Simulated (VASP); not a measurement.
# GeAs (I4mm) in VASP: a series of runs

One crystal, GeAs, is run at these levels: PBE, r2SCAN; tasks: single point.

Everything below comes from runs of VASP 6.6.1. Logs are shortened: lines on timing, memory, paths and dates and some standing lists are left out, and cuts for length are marked.

### 1 Starting point

Symmetry: I4mm, No. 107, tetragonal system. The conventional cell has a = 3.733 Å, b = 3.733 Å, c = 6.058 Å, α = 90.00°, β = 90.00°, γ = 90.00°. As (site symmetry 4mm) has 5 Ge at 2.53 to 2.69 Å as nearest neighbours. Ge (site symmetry 4mm) has 5 As at 2.53 to 2.69 Å as nearest neighbours.

Measurements of this composition are mostly on another form, of space group No. 12.

### 2 Single point, PBE

INCAR

```
PREC = Accurate
ENCUT = 520
EDIFF = 1E-7
ISMEAR = -1
SIGMA = 0.02
LREAL = False
LASPH = True
NELM = 100
ALGO = Normal
ISIF = 2
LWAVE = False
LCHARG = False
GGA = PE
NBANDS = 16
```

KPOINTS

```
regular mesh
0
Gamma
  7 7 7
```

POSCAR

```
GeAs
1.0
   -1.8665950000      1.8665950000      3.0290370000
    1.8665950000     -1.8665950000      3.0290370000
    1.8665950000      1.8665950000     -3.0290370000
As Ge
1 1
Direct
    0.4159460000      0.4159460000      0.0000000000
    0.9980540000      0.9980540000      0.0000000000
```

Potentials or basis: VASP PAW PBE potentials, release 64 (As, Ge_d).

Command:

```bash
cat potpaw_PBE.64/As/POTCAR potpaw_PBE.64/Ge_d/POTCAR > POTCAR
mpirun -np 1 vasp_std > vasp.out
```

OUTCAR:

```text
PREC = Accurate
   ENCUT = 520
   EDIFF = 1E-7
   ISMEAR = -1
   LREAL = False
   LASPH = True
   NELM = 100
   ISIF = 2
   GGA = PE

 ion  position               nearest neighbor table
   1  0.416  0.416  0.000-   2 2.53   2 2.69   2 2.69   2 2.69   2 2.69
   2  0.998  0.998  0.000-   1 2.53   1 2.69   1 2.69   1 2.69   1 2.69

  LATTYP: Found a body centered tetragonal cell.
 ALAT       =     3.7331900000
 C/A-ratio  =     1.6227606953

  Lattice vectors:

 A1 = (  -1.8665950000,   1.8665950000,   3.0290370000)
 A2 = (   1.8665950000,  -1.8665950000,   3.0290370000)
 A3 = (   1.8665950000,   1.8665950000,  -3.0290370000)

Analysis of symmetry for initial positions (statically):
=====================================================================
 Subroutine PRICEL returns:
 Original cell was already a primitive cell.

 Routine SETGRP: Setting up the symmetry group for a
 body centered tetragonal supercell.

 Subroutine GETGRP returns: Found  8 space group operations
 (whereof  8 operations were pure point group operations)
 out of a pool of 16 trial point group operations.

The static configuration has the point symmetry C_4v.

Analysis of symmetry for dynamics (positions and initial velocities):
=====================================================================
 Subroutine PRICEL returns:
 Original cell was already a primitive cell.

 Routine SETGRP: Setting up the symmetry group for a
 body centered tetragonal supercell.

 Subroutine GETGRP returns: Found  8 space group operations
 (whereof  8 operations were pure point group operations)
 out of a pool of 16 trial point group operations.

The dynamic configuration has the point symmetry C_4v.

 Subroutine INISYM returns: Found  8 space group operations
 (whereof  8 operations are pure point group operations),
 and found     1 'primitive' translations

----------------------------------------------------------------------------------------

                                     Primitive cell

  volume of cell :      42.2148

  direct lattice vectors                    reciprocal lattice vectors
    -1.866595000  1.866595000  3.029037000     0.000000000  0.267867427  0.165068964
     1.866595000 -1.866595000  3.029037000     0.267867427  0.000000000  0.165068964
     1.866595000  1.866595000 -3.029037000     0.267867427  0.267867427  0.000000000

  length of vectors
     4.017887372  4.017887372  4.017887372     0.314643801  0.314643801  0.378821748

  position of ions in fractional coordinates (direct lattice)
     0.415946000  0.415946000  0.000000000
     0.998054000  0.998054000  0.000000000

  ion indices of the primitive-cell ions
   primitive index   ion index
                 1           1
                 2           2

----------------------------------------------------------------------------------------

 KPOINTS: regular mesh

Automatic generation of k-mesh.
 Grid dimensions read from file:
 generate k-points for:    7    7    7

 Generating k-lattice:

  Cartesian coordinates                     Fractional coordinates (reciprocal lattice)
     0.000000000  0.038266775  0.023581281     0.142857143  0.000000000  0.000000000
     0.038266775  0.000000000  0.023581281     0.000000000  0.142857143  0.000000000
     0.038266775  0.038266775  0.000000000     0.000000000  0.000000000  0.142857143

  Length of vectors
     0.044949114  0.044949114  0.054117393

  Shift w.r.t. Gamma in fractional coordinates (k-lattice)
     0.000000000  0.000000000  0.000000000

 Subroutine IBZKPT returns following result:
 ===========================================

 Found     40 irreducible k-points:

 Following reciprocal coordinates:
            Coordinates               Weight
  0.000000  0.000000  0.000000      1.000000
  0.142857  0.000000  0.000000      8.000000
  0.285714  0.000000  0.000000      8.000000
  0.428571  0.000000  0.000000      8.000000
  0.142857  0.142857  0.000000      8.000000
  0.285714  0.142857  0.000000     16.000000
[... 16 lines left out ...]
 -0.142857  0.285714  0.142857      8.000000
 -0.428571  0.428571  0.142857      8.000000
 [... further k-points ...]
   k-points           NKPTS =     40   k-points in BZ     NKDIM =     40   number of bands    NBANDS=     16
   number of dos      NEDOS =    301   number of ions     NIONS =      2
   total plane-waves  NPLWV =  27000
   dimension x,y,z NGX =    30 NGY =   30 NGZ =   30
   dimension x,y,z NGXF=    60 NGYF=   60 NGZF=   60
   ions per type =               1   1
   NGX,Y,Z   is equivalent  to a cutoff of  12.41, 12.41, 12.41 a.u.
   NGXF,Y,Z  is equivalent  to a cutoff of  24.83, 24.83, 24.83 a.u.
 SYSTEM =  unknown system
   PREC   = accura    normal or accurate (medium, high low for compatibility)
   ISTART =      0    job   : 0-new  1-cont  2-samecut
   ICHARG =      2    charge: 1-file 2-atom 10-const
   ISPIN  =      1    spin polarized calculation?
   LNONCOLLINEAR =      F non collinear calculations
   LSORBIT =      F    spin-orbit coupling
   LASPH  =      T    aspherical Exc in radial PAW
   ENCUT  =  520.0 eV  38.22 Ry    6.18 a.u.   7.47  7.47  7.47*2*pi/ulx,y,z
   NELM   =    100;   NELMIN=  2; NELMDL= -5     # of ELM steps
   EDIFF  = 0.1E-06   stopping-criterion for ELM
   LREAL  =      F    real-space projection
   EDIFFG = 0.1E-05   stopping-criterion for IOM
   NSW    =      0    number of steps for IOM
   IBRION =     -1    ionic relax: 0-MD 1-quasi-New 2-CG
   NFREE  =      0    steps in history (QN), initial steepest desc. (CG)
   ISIF   =      2    stress and relaxation
   ISYM   =      2    0-nonsym 1-usesym 2-fastsym
   POTIM  = 0.5000    time-step for ionic-motion
   TEBEG  =    0.0;   TEEND  =   0.0 temperature during run
   PSTRESS=    0.0 pullay stress
   NELECT =      19.0000    total number of electrons
   NUPDOWN=      -1.0000    fix difference up-down
   EMIN   =  10.00;   EMAX   =-10.00  energy-range for DOS
   EFERMI =   0.00;   METHOD = LEGACY
   ISMEAR =    -1;   SIGMA  =   0.02  broadening in eV -4-tet -1-fermi 0-gaus
   EFERMI_NEDOS =   21; number of points for ismear=-14 and -15
   IALGO  =     38    algorithm
   IMIX   =      4    mixing-type and parameters
     AMIX     =   0.40;   BMIX     =  1.00
     AMIX_MAG =   1.60;   BMIX_MAG =  1.00
  volume/ion in A,a.u.               =      21.11       142.44
  Fermi-wavevector in a.u.,A,eV,Ry     =   1.254598  2.370846 21.415775  1.574015
  Thomas-Fermi vector in A             =   2.388395
   LORBIT       =      0    0 simple, 1 ext, 2 COOP (PROOUT), +10 PAW based schemes
   GGA     = PE    functional components
[... 5 lines left out ...]
 non-spin polarized calculation
  energy-cutoff  :      520.00
  volume of cell :       42.21
 maximum number of plane-waves:      1159
 NGX is ok and might be reduce to    30
   NGX = 15   NGY = 15   NGZ = 15

 number of electron      18.9999990 magnetization

 Free energy of the ion-electron system (eV)
  ---------------------------------------------------
  ext. energy  EPLUGINS =         0.00000000
  ---------------------------------------------------
  free energy    TOTEN  =        -9.06540163 eV

  energy without entropy =       -9.06514153  energy(sigma->0) =       -9.06527158

 E-fermi :   5.2404     XC(G=0): -10.3071

 val. band max:        5.0608376196   @ k =  -0.2857   0.4286   0.2857
 cond. band min:       5.3000373831   @ k =   0.1429   0.0000   0.0000
 fundamental gap:      0.2391997635
 Fermi energy:         5.2403910163

 k-point     1 :       0.0000    0.0000    0.0000
  band No.  band energies     occupation
      1     -19.3456      2.00000
      2     -19.3425      2.00000
      3     -19.3416      2.00000
      4     -19.3290      2.00000
      5     -19.3290      2.00000
      6      -8.3868      2.00000
[... 8 lines left out ...]
     15      13.0431      0.00000
     16      14.2658      0.00000

 k-point     2 :       0.1429    0.0000    0.0000
  band No.  band energies     occupation
      1     -19.3467      2.00000
      2     -19.3423      2.00000
      3     -19.3402      2.00000
      4     -19.3290      2.00000
      5     -19.3282      2.00000
      6      -8.1257      2.00000
[... 8 lines left out ...]
     15      12.8854      0.00000
     16      13.3406      0.00000

 k-point     3 :       0.2857    0.0000    0.0000
  band No.  band energies     occupation
      1     -19.3491      2.00000
      2     -19.3432      2.00000
      3     -19.3363      2.00000
      4     -19.3286      2.00000
      5     -19.3265      2.00000
      6      -7.3689      2.00000
[... 8 lines left out ...]
     15      13.9716      0.00000
     16      14.0676      0.00000

 k-point     4 :       0.4286    0.0000    0.0000
  band No.  band energies     occupation
      1     -19.3510      2.00000
      2     -19.3441      2.00000
      3     -19.3338      2.00000
      4     -19.3275      2.00000
      5     -19.3250      2.00000
      6      -6.3142      2.00000
[... 8 lines left out ...]
     15      15.9571      0.00000
     16      16.7507      0.00000

 k-point     5 :       0.1429    0.1429    0.0000
  band No.  band energies     occupation
      1     -19.3478      2.00000
      2     -19.3417      2.00000
      3     -19.3398      2.00000
      4     -19.3284      2.00000
      5     -19.3271      2.00000
      6      -7.7352      2.00000
[... 8 lines left out ...]
     15      14.2368      0.00000
     16      14.2837      0.00000

 k-point     6 :       0.2857    0.1429    0.0000
  band No.  band energies     occupation
      1     -19.3505      2.00000
      2     -19.3422      2.00000
      3     -19.3360      2.00000
      4     -19.3277      2.00000
      5     -19.3260      2.00000
      6      -6.8835      2.00000
[... 8 lines left out ...]
     15      14.3552      0.00000
     16      16.6793      0.00000
[... 267 lines left out ...]
 k-point    21 :       0.4286    0.2857    0.1429
  band No.  band energies     occupation
      1     -19.3599      2.00000
      2     -19.3361      2.00000
      3     -19.3316      2.00000
      4     -19.3269      2.00000
      5     -19.3256      2.00000
      6      -5.3997      2.00000
[... 8 lines left out ...]
     15      16.2383      0.00000
     16      18.1509      0.00000

 k-point    22 :      -0.2857    0.2857    0.1429
  band No.  band energies     occupation
      1     -19.3530      2.00000
      2     -19.3413      2.00000
      3     -19.3316      2.00000
      4     -19.3304      2.00000
      5     -19.3254      2.00000
      6      -6.5760      2.00000
[... 8 lines left out ...]
     15      13.8739      0.00000
     16      16.7793      0.00000

 k-point    23 :      -0.1429    0.2857    0.1429
  band No.  band energies     occupation
      1     -19.3510      2.00000
      2     -19.3435      2.00000
      3     -19.3327      2.00000
      4     -19.3290      2.00000
      5     -19.3257      2.00000
      6      -6.6891      2.00000
[... 8 lines left out ...]
     15      14.1012      0.00000
     16      15.7291      0.00000

 k-point    24 :      -0.4286    0.4286    0.1429
  band No.  band energies     occupation
      1     -19.3572      2.00000
      2     -19.3384      2.00000
      3     -19.3311      2.00000
      4     -19.3298      2.00000
      5     -19.3237      2.00000
      6      -5.3685      2.00000
[... 8 lines left out ...]
     15      15.7290      0.00000
     16      17.2098      0.00000

 [... further k-points ...]
[... 5 lines left out ...]
  --------------------------------------------------------------------------------------
  -------------------------------------------------------------------------------------
  Total       -0.0406487     -0.0406487     -0.1064034      0.0000000      0.0000000      0.0000000
  in kB       -1.5427400     -1.5427400     -4.0383261      0.0000000      0.0000000      0.0000000
  external PRESSURE =      -2.3746020 kB  Pullay stress =       0.0000000 kB

 VOLUME and BASIS-vectors are now :
 -----------------------------------------------------------------------------
  energy-cutoff  :      520.00
  volume of cell :       42.21
      direct lattice vectors                 reciprocal lattice vectors
    -1.866595000  1.866595000  3.029037000     0.000000000  0.267867427  0.165068964
     1.866595000 -1.866595000  3.029037000     0.267867427  0.000000000  0.165068964
     1.866595000  1.866595000 -3.029037000     0.267867427  0.267867427  0.000000000

 POSITION                                       TOTAL-FORCE (eV/Angst)
 -----------------------------------------------------------------------------------
      0.00000      0.00000      2.51983        -0.000000     -0.000000     -0.002912
      0.00000      0.00000      6.04628         0.000000      0.000000      0.002912
 -----------------------------------------------------------------------------------
    total drift:                                0.000001      0.000001     -0.001273

  FREE ENERGIE OF THE ION-ELECTRON SYSTEM (eV)
  ---------------------------------------------------
  free  energy   TOTEN  =        -9.0654016285 eV

  energy  without entropy=       -9.0651415336  energy(sigma->0) =       -9.06527158
```

It took 13 s on 1 thread of Intel Xeon 6975P-C (Granite Rapids), shared host; peak memory 0.18 GiB.

Results:

* Free energy: -9.0654 eV
* Pressure: -0.2 GPa
* Band gap on the k mesh: none (metal or under the smearing width)

Forces in eV/Å, atoms in the order of the input:
```
As   0.000  0.000 -0.003
Ge   0.000  0.000  0.003
```

[end of part 1 of 2]
